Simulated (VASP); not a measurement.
# CeH2 (Fm-3m) in VASP: a series of runs, part 6 of 9

VASP 6.6.1.

### 55 Equation of state, PBE, collinear spin, ferromagnetic start, 14.99 Å³/atom

INCAR

```
PREC = Accurate
ENCUT = 450
EDIFF = 1E-4
ISMEAR = 0
SIGMA = 0.05
LREAL = False
LASPH = True
NELM = 100
ALGO = Normal
ISIF = 2
LWAVE = False
LCHARG = False
ISPIN = 2
MAGMOM = 1 0 0
LORBIT = 11
LMAXMIX = 6
GGA = PE
ADDGRID = False
```

KPOINTS

```
regular mesh
0
Gamma
  4 4 4
```

POSCAR

```
CeH2
1.0
    0.0000000000      2.8226750672      2.8226750672
    2.8226750672      0.0000000000      2.8226750672
    2.8226750672      2.8226750672      0.0000000000
Ce H
1 2
Direct
    0.0000000000      0.0000000000      0.0000000000
    0.7500000000      0.7500000000      0.7500000000
    0.2500000000      0.2500000000      0.2500000000
```

Started as:

```sh
cat potpaw_PBE.64/Ce/POTCAR potpaw_PBE.64/H/POTCAR > POTCAR
mpirun -np 1 vasp_std > vasp.out
```

It took 8 s on 1 thread of Intel Xeon 6975P-C (Granite Rapids), shared host; peak memory 0.18 GiB.

The run converged, but some of its settings lie outside the range that counts as converged, so its numbers aren't taken as properties of the crystal.

Results:

* Free energy: -14.1670 eV
* Pressure: -4.2 GPa
* Band gap on the k mesh: none (metal or under the smearing width)
* Net moment: 0.96 μB per cell
* Site moments: Ce +0.86; H -0.01 μB
* Valence electrons inside the program's atomic spheres: Ce 9.50; H 0.54

Caveat: the k mesh is coarse (spacing up to 0.48 Å⁻¹), so the values aren't converged; the magnetic or orbital state may not be the lowest; spin-orbit coupling is left out, which moves the levels of the heavy elements; without U or exact exchange the f levels are misplaced, which can close gaps and shift moments and volumes.

### 56 Equation of state, PBE, collinear spin, ferromagnetic start, 14.12 Å³/atom

INCAR, as its differences from that of step 55:

```diff
@@ -2,3 +2,3 @@
 ENCUT = 450
-EDIFF = 1E-4
+EDIFF = 1E-5
 ISMEAR = 0
```

KPOINTS is that of step 55.

POSCAR

```
CeH2
1.0
    0.0000000000      2.7667657464      2.7667657464
    2.7667657464      0.0000000000      2.7667657464
    2.7667657464      2.7667657464      0.0000000000
Ce H
1 2
Direct
    0.0000000000      0.0000000000      0.0000000000
    0.7500000000      0.7500000000      0.7500000000
    0.2500000000      0.2500000000      0.2500000000
```

Started as:

```sh
cat potpaw_PBE.64/Ce/POTCAR potpaw_PBE.64/H/POTCAR > POTCAR
mpirun -np 1 vasp_std > vasp.out
```

Wall time 9.9 s (1 thread of Intel Xeon 6975P-C (Granite Rapids), shared host); peak memory 0.18 GiB.

The run converged, but some of its settings lie outside the range that counts as converged, so its numbers aren't taken as properties of the crystal.

What came out:

- Free energy: -14.2253 eV
- Pressure: -2.4 GPa
- Band gap on the k mesh: none (metal or under the smearing width)
- Net moment: 0.97 μB per cell
- Site moments: Ce +0.84; H -0.01 μB
- Valence electrons inside the program's atomic spheres: Ce 9.54; H 0.55

Caveat: the k mesh is coarse (spacing up to 0.49 Å⁻¹), so the values aren't converged; the magnetic or orbital state may not be the lowest; spin-orbit coupling is left out, which moves the levels of the heavy elements; without U or exact exchange the f levels are misplaced, which can close gaps and shift moments and volumes.

### 57 Equation of state, PBE, collinear spin, ferromagnetic start, 14.99 Å³/atom

INCAR is that of step 56.

KPOINTS is that of step 56.

POSCAR

```
CeH2
1.0
    0.0000000000      2.8226750672      2.8226750672
    2.8226750672      0.0000000000      2.8226750672
    2.8226750672      2.8226750672      0.0000000000
Ce H
1 2
Direct
    0.0000000000      0.0000000000      0.0000000000
    0.7500000000      0.7500000000      0.7500000000
    0.2500000000      0.2500000000      0.2500000000
```

Potentials or basis: VASP PAW PBE potentials, release 64 (Ce, H).

Started as:

```sh
cat potpaw_PBE.64/Ce/POTCAR potpaw_PBE.64/H/POTCAR > POTCAR
mpirun -np 1 vasp_std > vasp.out
```

It took 9.1 s on 1 thread of Intel Xeon 6975P-C (Granite Rapids), shared host; peak memory 0.17 GiB.

The run converged, but some of its settings lie outside the range that counts as converged, so its numbers aren't taken as properties of the crystal.

What came out:

```
Free energy                                           : -14.1669 eV
Pressure                                              : -5.5 GPa
Band gap on the k mesh                                : none (metal or under the smearing width)
Net moment                                            : 0.97 μB per cell
Site moments                                          : Ce +0.86; H -0.01 μB
Valence electrons inside the program's atomic spheres : Ce 9.50; H 0.54
```

Caveat: the k mesh is coarse (spacing up to 0.48 Å⁻¹), so the values aren't converged; the magnetic or orbital state may not be the lowest; spin-orbit coupling is left out, which moves the levels of the heavy elements; without U or exact exchange the f levels are misplaced, which can close gaps and shift moments and volumes.

### 58 Equation of state, PBE, collinear spin, ferromagnetic start, 14.12 Å³/atom

INCAR, as its differences from that of step 57:

```diff
@@ -2,3 +2,3 @@
 ENCUT = 450
-EDIFF = 1E-5
+EDIFF = 1E-6
 ISMEAR = 0
@@ -17,2 +17,2 @@
 GGA = PE
-ADDGRID = False
+ADDGRID = True
```

KPOINTS is that of step 57.

POSCAR

```
CeH2
1.0
    0.0000000000      2.7667657464      2.7667657464
    2.7667657464      0.0000000000      2.7667657464
    2.7667657464      2.7667657464      0.0000000000
Ce H
1 2
Direct
    0.0000000000      0.0000000000      0.0000000000
    0.7500000000      0.7500000000      0.7500000000
    0.2500000000      0.2500000000      0.2500000000
```

Started as:

```sh
cat potpaw_PBE.64/Ce/POTCAR potpaw_PBE.64/H/POTCAR > POTCAR
mpirun -np 1 vasp_std > vasp.out
```

Run time: 20 s. Hardware: 1 thread of Intel Xeon 6975P-C (Granite Rapids), shared host; peak memory 0.28 GiB.

These settings aren't checked as converged: the numbers below hold their error.

Results:

```yaml
Free_energy: -14.2253 eV
Pressure: -2.4 GPa
Band_gap_on_the_k_mesh: none (metal or under the smearing width)
Net_moment: 0.97 μB per cell
Site_moments: Ce +0.84; H -0.01 μB
Valence_electrons_inside_the_program's_atomic_spheres: Ce 9.54; H 0.55
```

Caveat: the k mesh is coarse (spacing up to 0.49 Å⁻¹), so the values aren't converged; the magnetic or orbital state may not be the lowest; spin-orbit coupling is left out, which moves the levels of the heavy elements; without U or exact exchange the f levels are misplaced, which can close gaps and shift moments and volumes.

### 59 Equation of state, PBE, collinear spin, ferromagnetic start, 14.99 Å³/atom

INCAR is that of step 58.

KPOINTS is that of step 58.

POSCAR

```
CeH2
1.0
    0.0000000000      2.8226750672      2.8226750672
    2.8226750672      0.0000000000      2.8226750672
    2.8226750672      2.8226750672      0.0000000000
Ce H
1 2
Direct
    0.0000000000      0.0000000000      0.0000000000
    0.7500000000      0.7500000000      0.7500000000
    0.2500000000      0.2500000000      0.2500000000
```

Started as:

```sh
cat potpaw_PBE.64/Ce/POTCAR potpaw_PBE.64/H/POTCAR > POTCAR
mpirun -np 1 vasp_std > vasp.out
```

It took 20 s on 1 thread of Intel Xeon 6975P-C (Granite Rapids), shared host; peak memory 0.28 GiB.

These settings aren't checked as converged: the numbers below hold their error.

What came out:

* Free energy: -14.1669 eV
* Pressure: -5.5 GPa
* Band gap on the k mesh: none (metal or under the smearing width)
* Net moment: 0.97 μB per cell
* Site moments: Ce +0.86; H -0.01 μB
* Valence electrons inside the program's atomic spheres: Ce 9.50; H 0.54

Caveat: the k mesh is coarse (spacing up to 0.48 Å⁻¹), so the values aren't converged; the magnetic or orbital state may not be the lowest; spin-orbit coupling is left out, which moves the levels of the heavy elements; without U or exact exchange the f levels are misplaced, which can close gaps and shift moments and volumes.

### 60 Equation of state, PBE, collinear spin, ferromagnetic start, 14.12 Å³/atom

INCAR, as its differences from that of step 59:

```diff
@@ -6,3 +6,3 @@
 LREAL = False
-LASPH = True
+LASPH = False
 NELM = 100
@@ -17,2 +17,2 @@
 GGA = PE
-ADDGRID = True
+ADDGRID = False
```

KPOINTS is that of step 59.

POSCAR

```
CeH2
1.0
    0.0000000000      2.7667657464      2.7667657464
    2.7667657464      0.0000000000      2.7667657464
    2.7667657464      2.7667657464      0.0000000000
Ce H
1 2
Direct
    0.0000000000      0.0000000000      0.0000000000
    0.7500000000      0.7500000000      0.7500000000
    0.2500000000      0.2500000000      0.2500000000
```

Potentials or basis: VASP PAW PBE potentials, release 64 (Ce, H).

Started as:

```sh
cat potpaw_PBE.64/Ce/POTCAR potpaw_PBE.64/H/POTCAR > POTCAR
mpirun -np 1 vasp_std > vasp.out
```

It took 6.4 s on 1 thread of Intel Xeon 6975P-C (Granite Rapids), shared host; peak memory 0.18 GiB.

These settings aren't checked as converged: the numbers below hold their error.

What came out:

| Property | Result |
| --- | --- |
| Free energy | -14.2191 eV |
| Pressure | -2.5 GPa |
| Band gap on the k mesh | none (metal or under the smearing width) |
| Net moment | 0.96 μB per cell |
| Site moments | Ce +0.84; H -0.01 μB |
| Valence electrons inside the program's atomic spheres | Ce 9.53; H 0.55 |

Caveat: the k mesh is coarse (spacing up to 0.49 Å⁻¹), so the values aren't converged; the magnetic or orbital state may not be the lowest; spin-orbit coupling is left out, which moves the levels of the heavy elements; without U or exact exchange the f levels are misplaced, which can close gaps and shift moments and volumes.

### 61 Equation of state, PBE, collinear spin, ferromagnetic start, 14.99 Å³/atom

INCAR is that of step 60.

KPOINTS is that of step 60.

POSCAR

```
CeH2
1.0
    0.0000000000      2.8226750672      2.8226750672
    2.8226750672      0.0000000000      2.8226750672
    2.8226750672      2.8226750672      0.0000000000
Ce H
1 2
Direct
    0.0000000000      0.0000000000      0.0000000000
    0.7500000000      0.7500000000      0.7500000000
    0.2500000000      0.2500000000      0.2500000000
```

Started as:

```sh
cat potpaw_PBE.64/Ce/POTCAR potpaw_PBE.64/H/POTCAR > POTCAR
mpirun -np 1 vasp_std > vasp.out
```

Run time: 6.1 s. Hardware: 1 thread of Intel Xeon 6975P-C (Granite Rapids), shared host; peak memory 0.17 GiB.

The run converged, but some of its settings lie outside the range that counts as converged, so its numbers aren't taken as properties of the crystal.

Results:

| Property | Result |
| --- | --- |
| Free energy | -14.1587 eV |
| Pressure | -5.5 GPa |
| Band gap on the k mesh | none (metal or under the smearing width) |
| Net moment | 0.97 μB per cell |
| Site moments | Ce +0.86; H -0.01 μB |
| Valence electrons inside the program's atomic spheres | Ce 9.50; H 0.54 |

Caveat: the k mesh is coarse (spacing up to 0.48 Å⁻¹), so the values aren't converged; the magnetic or orbital state may not be the lowest; spin-orbit coupling is left out, which moves the levels of the heavy elements; without U or exact exchange the f levels are misplaced, which can close gaps and shift moments and volumes.

### 62 Equation of state, PBE, collinear spin, ferromagnetic start, 14.12 Å³/atom

INCAR

```
PREC = Normal
ENCUT = 450
EDIFF = 1E-4
ISMEAR = 0
SIGMA = 0.05
LREAL = Auto
LASPH = True
NELM = 100
ALGO = Normal
ISIF = 2
LWAVE = False
LCHARG = False
ISPIN = 2
MAGMOM = 1 0 0
LORBIT = 11
LMAXMIX = 6
GGA = PE
ADDGRID = False
```

KPOINTS is that of step 61.

POSCAR

```
CeH2
1.0
    0.0000000000      2.7667657464      2.7667657464
    2.7667657464      0.0000000000      2.7667657464
    2.7667657464      2.7667657464      0.0000000000
Ce H
1 2
Direct
    0.0000000000      0.0000000000      0.0000000000
    0.7500000000      0.7500000000      0.7500000000
    0.2500000000      0.2500000000      0.2500000000
```

Started as:

```sh
cat potpaw_PBE.64/Ce/POTCAR potpaw_PBE.64/H/POTCAR > POTCAR
mpirun -np 1 vasp_std > vasp.out
```

Run time: 7.4 s. Hardware: 1 thread of Intel Xeon 6975P-C (Granite Rapids), shared host; peak memory 0.14 GiB.

The run converged, but some of its settings lie outside the range that counts as converged, so its numbers aren't taken as properties of the crystal.

Results:

```
Free energy                                           : -14.2253 eV
Pressure                                              : -2.3 GPa
Band gap on the k mesh                                : none (metal or under the smearing width)
Net moment                                            : 0.96 μB per cell
Site moments                                          : Ce +0.84; H -0.01 μB
Valence electrons inside the program's atomic spheres : Ce 9.54; H 0.55
```

Caveat: the k mesh is coarse (spacing up to 0.49 Å⁻¹), so the values aren't converged; the magnetic or orbital state may not be the lowest; spin-orbit coupling is left out, which moves the levels of the heavy elements; without U or exact exchange the f levels are misplaced, which can close gaps and shift moments and volumes.

### 63 Equation of state, PBE, collinear spin, ferromagnetic start, 14.99 Å³/atom

INCAR is that of step 62.

KPOINTS is that of step 62.

POSCAR

```
CeH2
1.0
    0.0000000000      2.8226750672      2.8226750672
    2.8226750672      0.0000000000      2.8226750672
    2.8226750672      2.8226750672      0.0000000000
Ce H
1 2
Direct
    0.0000000000      0.0000000000      0.0000000000
    0.7500000000      0.7500000000      0.7500000000
    0.2500000000      0.2500000000      0.2500000000
```

Potentials or basis: VASP PAW PBE potentials, release 64 (Ce, H).

Started as:

```sh
cat potpaw_PBE.64/Ce/POTCAR potpaw_PBE.64/H/POTCAR > POTCAR
mpirun -np 1 vasp_std > vasp.out
```

Run time: 7.2 s. Hardware: 1 thread of Intel Xeon 6975P-C (Granite Rapids), shared host; peak memory 0.15 GiB.

These settings aren't checked as converged: the numbers below hold their error.

What came out:

```
Free energy                                           : -14.1669 eV
Pressure                                              : -4.2 GPa
Band gap on the k mesh                                : none (metal or under the smearing width)
Net moment                                            : 0.96 μB per cell
Site moments                                          : Ce +0.86; H -0.01 μB
Valence electrons inside the program's atomic spheres : Ce 9.50; H 0.54
```

Caveat: the k mesh is coarse (spacing up to 0.48 Å⁻¹), so the values aren't converged; the magnetic or orbital state may not be the lowest; spin-orbit coupling is left out, which moves the levels of the heavy elements; without U or exact exchange the f levels are misplaced, which can close gaps and shift moments and volumes.

### 64 Equation of state, PBE, collinear spin, ferromagnetic start, 14.12 Å³/atom

INCAR, as its differences from that of step 63:

```diff
@@ -1,7 +1,7 @@
-PREC = Normal
-ENCUT = 450
-EDIFF = 1E-4
+PREC = Accurate
+ENCUT = 300
+EDIFF = 1E-6
 ISMEAR = 0
 SIGMA = 0.05
-LREAL = Auto
+LREAL = False
 LASPH = True
```

KPOINTS

```
regular mesh
0
Gamma
  5 5 5
```

POSCAR

```
CeH2
1.0
    0.0000000000      2.7667657464      2.7667657464
    2.7667657464      0.0000000000      2.7667657464
    2.7667657464      2.7667657464      0.0000000000
Ce H
1 2
Direct
    0.0000000000      0.0000000000      0.0000000000
    0.7500000000      0.7500000000      0.7500000000
    0.2500000000      0.2500000000      0.2500000000
```

Started as:

```sh
cat potpaw_PBE.64/Ce/POTCAR potpaw_PBE.64/H/POTCAR > POTCAR
mpirun -np 1 vasp_std > vasp.out
```

It took 8.3 s on 1 thread of Intel Xeon 6975P-C (Granite Rapids), shared host; peak memory 0.15 GiB.

These settings aren't checked as converged: the numbers below hold their error.

What came out:

```yaml
Free_energy: -14.1924 eV
Band_gap_on_the_k_mesh: none (metal or under the smearing width)
Net_moment: 0.91 μB per cell
Site_moments: Ce +0.77; H -0.01 μB
Valence_electrons_inside_the_program's_atomic_spheres: Ce 9.51; H 0.55
```

Caveat: the k mesh is coarse (spacing up to 0.39 Å⁻¹), so the values aren't converged; the cutoff is under 1.25 times the usual one of these potentials, so pressure, stress and relaxed cells hold a basis-set (Pulay) error; the magnetic or orbital state may not be the lowest; spin-orbit coupling is left out, which moves the levels of the heavy elements; without U or exact exchange the f levels are misplaced, which can close gaps and shift moments and volumes.

### 65 Equation of state, PBE, collinear spin, ferromagnetic start, 14.99 Å³/atom

INCAR is that of step 64.

KPOINTS is that of step 64.

POSCAR

```
CeH2
1.0
    0.0000000000      2.8226750672      2.8226750672
    2.8226750672      0.0000000000      2.8226750672
    2.8226750672      2.8226750672      0.0000000000
Ce H
1 2
Direct
    0.0000000000      0.0000000000      0.0000000000
    0.7500000000      0.7500000000      0.7500000000
    0.2500000000      0.2500000000      0.2500000000
```

Started as:

```sh
cat potpaw_PBE.64/Ce/POTCAR potpaw_PBE.64/H/POTCAR > POTCAR
mpirun -np 1 vasp_std > vasp.out
```

It took 9.7 s on 1 thread of Intel Xeon 6975P-C (Granite Rapids), shared host; peak memory 0.15 GiB.

The run converged, but some of its settings lie outside the range that counts as converged, so its numbers aren't taken as properties of the crystal.

What came out:

| Quantity | Value |
| --- | --- |
| Free energy | -14.1354 eV |
| Band gap on the k mesh | none (metal or under the smearing width) |
| Net moment | 1.18 μB per cell |
| Site moments | Ce +0.96; H -0.01 μB |
| Valence electrons inside the program's atomic spheres | Ce 9.49; H 0.54 |

Caveat: the k mesh is coarse (spacing up to 0.39 Å⁻¹), so the values aren't converged; the cutoff is under 1.25 times the usual one of these potentials, so pressure, stress and relaxed cells hold a basis-set (Pulay) error; the magnetic or orbital state may not be the lowest; spin-orbit coupling is left out, which moves the levels of the heavy elements; without U or exact exchange the f levels are misplaced, which can close gaps and shift moments and volumes.

### 66 Equation of state, PBE, collinear spin, ferromagnetic start, 14.12 Å³/atom

INCAR, as its differences from that of step 65:

```diff
@@ -1,3 +1,3 @@
 PREC = Accurate
-ENCUT = 300
+ENCUT = 550
 EDIFF = 1E-6
```

KPOINTS

```
regular mesh
0
Gamma
  4 4 4
```

POSCAR

```
CeH2
1.0
    0.0000000000      2.7667657464      2.7667657464
    2.7667657464      0.0000000000      2.7667657464
    2.7667657464      2.7667657464      0.0000000000
Ce H
1 2
Direct
    0.0000000000      0.0000000000      0.0000000000
    0.7500000000      0.7500000000      0.7500000000
    0.2500000000      0.2500000000      0.2500000000
```

Potentials or basis: VASP PAW PBE potentials, release 64 (Ce, H).

Started as:

```sh
cat potpaw_PBE.64/Ce/POTCAR potpaw_PBE.64/H/POTCAR > POTCAR
mpirun -np 1 vasp_std > vasp.out
```

Run time: 12 s. Hardware: 1 thread of Intel Xeon 6975P-C (Granite Rapids), shared host; peak memory 0.2 GiB.

The run converged, but some of its settings lie outside the range that counts as converged, so its numbers aren't taken as properties of the crystal.

Results:

```yaml
Free_energy: -14.2276 eV
Pressure: -2.0 GPa
Band_gap_on_the_k_mesh: none (metal or under the smearing width)
Net_moment: 0.97 μB per cell
Site_moments: Ce +0.84; H -0.01 μB
Valence_electrons_inside_the_program's_atomic_spheres: Ce 9.54; H 0.55
```

Caveat: the k mesh is coarse (spacing up to 0.49 Å⁻¹), so the values aren't converged; the magnetic or orbital state may not be the lowest; spin-orbit coupling is left out, which moves the levels of the heavy elements; without U or exact exchange the f levels are misplaced, which can close gaps and shift moments and volumes.

(Continued in part 7 of 9.)
